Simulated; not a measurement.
MnSe, 2 atoms in the cell. The structure is cubic, space group Fm-3m (No. 225). Conventional cell: a = 5.469 Å, b = 5.469 Å, c = 5.469 Å, α = 90.00°, β = 90.00°, γ = 90.00°. Se (site symmetry m-3m) has 6 Mn at 2.73 Å as nearest neighbours. Mn (site symmetry m-3m) has 6 Se at 2.73 Å as nearest neighbours. The cell is a database's computed one.

* Program: an electronic-structure code
* Task: single point
* Functional: PBE
* Potentials or basis: all-electron LAPW, scalar-relativistic
* Cutoff: 232 eV (chosen from the basis error)
* Basis error allowed: 0.001 eV/atom
* k mesh: 8 × 8 × 8
* Occupations: gaussian, width 0.03 eV
* Spin: collinear spin, ferromagnetic start
* Starting moments: [0.0, 4.0] μB

Potentials or basis: all-electron LAPW, scalar-relativistic.

The run is started by

```console
$ dft run input.yaml --threads 2 --pin off --max-ram 6144MiB --backend cpu --events-out ev --progress --plain --runs-dir out
```

Hardware: 2 threads of Intel(R) Xeon(R) Platinum 8259CL CPU @ 2.50GHz (Skylake/Cascade Lake) (shared host).

**Question.** Estimate the wall time of this run.

**Answer.** Wall time 8.4 s on 2 threads of Intel(R) Xeon(R) Platinum 8259CL CPU @ 2.50GHz (Skylake/Cascade Lake) (shared host), peak memory 0.44 GiB. Counts: scf iterations 9, plane waves 331, k points 29, bands 26.
